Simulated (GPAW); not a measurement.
A run of GPAW 26.7.0 is set up as follows.

Contents of run.py:

```python
from ase.calculators.mixing import SumCalculator
from ase.filters import FrechetCellFilter
from ase.io import read, write
from ase.optimize import BFGS
from dftd4.ase import DFTD4
from gpaw import GPAW, PW, setup_paths

setup_paths.insert(0, '.')

atoms = read('POSCAR')

calc = GPAW(mode=PW(600),
            xc='BLYP',
            kpts={'size': (6, 6, 2), 'gamma': True},
            occupations={'name': 'fermi-dirac', 'width': 0.05},
            nbands=46,
            convergence={'density': 1e-05, 'energy': 1e-05},
            eigensolver='davidson',
            maxiter=150,
            txt='gpaw.txt')
atoms.calc = SumCalculator([calc, DFTD4(method='blyp')])
opt = BFGS(FrechetCellFilter(atoms), trajectory='relax.traj', logfile='-')
done = opt.run(fmax=0.02, steps=40)
calc.write('gs.gpw')
write('result.traj', atoms)
print('Converged:', done)
print('Cell:', atoms.cell.cellpar().round(4))
print('Volume:', round(atoms.get_volume(), 4))
print(atoms.get_scaled_positions().round(5))
```

The input POSCAR:

```
WS2
1.0
    3.1800000000      0.0000000000      0.0000000000
   -1.5900000000      2.7539607840      0.0000000000
    0.0000000000      0.0000000000     12.5000000000
W S
2 4
Direct
    0.6666666667      0.3333333333      0.7500000000
    0.3333333333      0.6666666667      0.2500000000
    0.6666666667      0.3333333333      0.3750000000
    0.3333333333      0.6666666667      0.8750000000
    0.6666666667      0.3333333333      0.1250000000
    0.3333333333      0.6666666667      0.6250000000
```

Potentials or basis: PAW data sets generated in the run's folder for this functional, pw.

Launch:

```sh
$ gpaw-setup -f BLYP S W
$ OMP_NUM_THREADS=1 python run.py
```

(1) Estimate the band gap on the k mesh.

(2) Predict the relaxed cell.

Answers

(1) 0.83 eV, indirect (least direct gap 1.71 eV).

(2) a = 3.189 Å, b = 3.189 Å, c = 11.959 Å, α = 90.00°, β = 90.00°, γ = 120.00°.

Caveat: the k mesh is coarse; the real-space grid changes only in steps as the cell moves; spin-orbit coupling is left out, which moves the levels of the heavy elements.

Cost: the BLYP+D4 cell relaxation behind this (6 atoms in its input) took 12 min on one thread of Arm Neoverse V1. The host was shared, so the time is rough.
